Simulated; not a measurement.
## ZrW₂: relaxation

Run with:

```bash
dft run input.yaml --threads 2 --pin off --max-ram 3584MiB --backend cpu --events-out ev --progress --plain --runs-dir out
```

Input:

```yaml
crystal:
  lattice:
    - [0.0, 3.78165, 3.78165]
    - [3.78165, 0.0, 3.78165]
    - [3.78165, 3.78165, 0.0]
  atoms:
    - { symbol: W, position: [0.625, 0.625, 0.625] }
    - { symbol: W, position: [0.125, 0.625, 0.625] }
    - { symbol: W, position: [0.625, 0.625, 0.125] }
    - { symbol: W, position: [0.625, 0.125, 0.625] }
    - { symbol: Zr, position: [0.0, 0.0, 0.0] }
    - { symbol: Zr, position: [0.25, 0.25, 0.25] }
  symmetry: { tolerance: 0.0003 }
kpoints:
  mp_grid: { grid: [8, 8, 8], shift: [0, 0, 0] }
magnetization:
  spin_polarized: false
scf:
  occupations: { method: fermi_dirac }
  lower_state_search: "off"
hamiltonian:
  pseudopotentials: { kind: paw }
  xc: pbe
basis:
  ecutwfc: 420
  fft_grid_basis: typed
relax:
  max_steps: 40
  cell: { p_target: 0.0 }
output:
  forces: true
  stress: true
  eigenvalues: true
  bader: true
  populations: true
  elf: true
  write_potential: true
  volumetric_format: npy
  dos:
    e_range: [-12, 8]
    de: 0.05
    projected: { site_lists: { W: [W], Zr: [Zr] } }
checkpoint:
  read: saved_state
```

Origin of the cell: a database entry, scaled a little.

The smearing width isn't typed, so it takes its default of 0.1 eV.

The saved state is a converged single point of the same cell.

Output (shortened):

```
SCF iter   1: F=—  HF=-49907.784437 eV  Δρ=1.36e-3  dr2=3.76e-3
SCF iter   2: F=—  HF=-49907.784022 eV  Δρ=6.26e-4  dr2=3.43e-4
SCF iter   3: F=—  HF=-49907.784001 eV  Δρ=2.46e-4  dr2=4.59e-5
SCF iter   4: F=—  HF=-49907.783987 eV  Δρ=3.49e-5  dr2=8.98e-7
SCF iter   5: F=-49907.783987 eV  HF=-49907.783987 eV  Δρ=4.87e-6  dr2=1.89e-8
relax step   1: F+E_penalty+E_count = -49907.783987 eV  Δ(F+E_penalty+E_count) = +0.000e0 eV  max|allowed force component| = 8.409e-18 eV/Å  Δτ_max = 0.0000 Å  P = +8.205 GPa  Ω = 108.162 Å³ […]
relax step   2: F+E_penalty+E_count = -49907.414560 eV  Δ(F+E_penalty+E_count) = +3.694e-1 eV  max|allowed force component| = 3.585e-17 eV/Å  Δτ_max = 0.0000 Å  P = -14.654 GPa  Ω = 121.596 Å³ […]
relax step   3: F+E_penalty+E_count = -49907.879504 eV  Δ(F+E_penalty+E_count) = -9.552e-2 eV  max|allowed force component| = 3.836e-17 eV/Å  Δτ_max = 0.0000 Å  P = -0.948 GPa  Ω = 112.628 Å³ […]
relax step   4: F+E_penalty+E_count = -49907.881153 eV  Δ(F+E_penalty+E_count) = -1.649e-3 eV  max|allowed force component| = 4.086e-17 eV/Å  Δτ_max = 0.0000 Å  P = -0.049 GPa  Ω = 112.148 Å³ […]
relax step   5: F+E_penalty+E_count = -49907.882410 eV  Δ(F+E_penalty+E_count) = -1.257e-3 eV  max|allowed force component| = 3.893e-17 eV/Å  Δτ_max = 0.0000 Å  P = -0.052 GPa  Ω = 112.148 Å³  stress off target by 5.25e-2 GPa […]
relax step   6: F+E_penalty+E_count = -49907.882423 eV  Δ(F+E_penalty+E_count) = -1.282e-5 eV  max|allowed force component| = 4.703e-17 eV/Å  Δτ_max = 0.0000 Å  P = +0.000 GPa  Ω = 112.120 Å³ […]
relax step   7: F+E_penalty+E_count = -49907.882409 eV  Δ(F+E_penalty+E_count) = +1.418e-5 eV  max|allowed force component| = 5.281e-17 eV/Å  Δτ_max = 0.0000 Å  P = +0.000 GPa  Ω = 112.120 Å³  stress off target by 3.92e-4 GPa […]
SCF 7 converged in 4 iterations: F = -49907.882409 eV  dr2 = 2.52e-12
basis re-selected at this cell: Δ(F+E_penalty+E_count) = +1.418e-5 eV, ΔP = +0.000 GPa vs the last step (what re-selecting the basis moved, of the pressure what is left beyond the Pulay corre […]
SCF converged after 4 iterations
Free energy (F): -49907.882409 eV
Harris-Foulkes:  -49907.882409 eV  (|F-HF|=0.00e0)
Internal energy: -49907.790756 eV  (E = F + TS)
E sigma→0 (E₀):  -49907.836583 eV
Entropy (-TS):   -0.091652 eV (-15.275 meV/atom)
Fermi energy:    17.997517 eV
--- Per-component energies (eV) ---
  E_band       = -638.385365
  E_kinetic    = 2458.817951
  E_local      = -4224.398675  (includes V_loc(G=0)·N_el)
  E_nonlocal   = 161.822436
  E_hartree    = 1479.482203
  E_xc         = -1389.146066
  E_vxc        = -1334.473980  (∫ρ·V_xc dr)
  E_paw        = -40157.054295  (= ΣΔE_a)
  E_vpaw       = -659.117260  (= ΣTr[D̂ρ^β])
  E_aug_tail   = -0.000204  (compensation charges beyond the density's cutoff)
  E_ewald      = -8237.314106
  E_smearing   = -0.091652  (= −TS)
  Σ components = -49907.882409   (vs F -49907.882409, Δ=0.00e0)
--- Forces (eV/Å), atoms counted from 1 ---
  atom   1  W      0.000000    -0.000000     0.000000
  atom   2  W      0.000000    -0.000000     0.000000
  atom   3  W      0.000000    -0.000000    -0.000000
  atom   4  W      0.000000     0.000000     0.000000
  atom   5  Zr     0.000000     0.000000     0.000000
  atom   6  Zr    -0.000000    -0.000000    -0.000000
  max |Σ_I F_I| component: 1.62e-17 eV/Å
--- Stress (GPa, compression-positive) ---
        0.000392       0.000000       0.000000
        0.000000       0.000392       0.000000
        0.000000       0.000000       0.000392
  P = ⅓ Tr σ = 0.0004 GPa (0.004 kbar)
--- Relaxed structure (5 steps of the walk, 4 accepted, 2 SCFs on fresh bases) ---
  F+E_penalty+E_count = -49907.882409 eV   max|allowed force component| = 5.281e-17 eV/Å   (the final SCF, on the basis selected at the relaxed cell)
  cell:  # Å, volume = 112.1204 Å³
    - [0.0, 3.827233, 3.827233]
    - [3.827233, 0.0, 3.827233]
    - [3.827233, 3.827233, 0.0]
  atoms:
    - { symbol: W, position: [0.625000, 0.625000, 0.625000] }
    - { symbol: W, position: [0.125000, 0.625000, 0.625000] }
    - { symbol: W, position: [0.625000, 0.625000, 0.125000] }
    - { symbol: W, position: [0.625000, 0.125000, 0.625000] }
    - { symbol: Zr, position: [0.0, 0.0, 0.0] }
    - { symbol: Zr, position: [0.250000, 0.250000, 0.250000] }
--- Löwdin populations: 6 sites ---
  site symbol       q [e]
     0      W     13.9284
     1      W     13.9284
     2      W     13.9284
     3      W     13.9284
     4     Zr     11.8061
     5     Zr     11.8061
  spilling = 0.008427 (of n_electrons = 80.000000)
--- Bader charges: 6 sites ---
  site symbol  charge [e]  shift [e]
     0      W     -0.6961     0.0000
     1      W     -0.6961     0.0000
     2      W     -0.6961     0.0000
     3      W     -0.6961     0.0000
     4     Zr      1.3922     0.0000
     5     Zr      1.3922     0.0000
  estimated error of the sums over rays = 4.2e-4 e
```

The starting structure.

Space group Fd-3m (No. 227); the run's cell has a = 5.348 Å, b = 5.348 Å, c = 5.348 Å, α = 60.00°, β = 60.00°, γ = 60.00°. Shortest distances: W–W 2.67 Å, W–Zr 3.14 Å, Zr–Zr 3.28 Å.

The relaxed structure.

Space group Fd-3m (No. 227); the run's cell has a = 5.413 Å, b = 5.413 Å, c = 5.413 Å, α = 60.00°, β = 60.00°, γ = 60.00°. Shortest distances: W–W 2.71 Å, W–Zr 3.17 Å, Zr–Zr 3.31 Å.

- Free energy lowered by: 16.4 meV/atom
- Volume change: 3.66 %
- Final pressure: 0.00 GPa
- Relaxation steps listed: 7

Caveats: no moments, though an odd count or open d shells may carry them; no spin-orbit coupling, though heavy elements are present; the relaxation held the start's symmetry, so the end may be a saddle point.

Time: 38 s on 2 threads of Intel(R) Xeon(R) Platinum 8559C (Emerald Rapids) (shared host), peak memory 0.57 GiB, from a saved density.
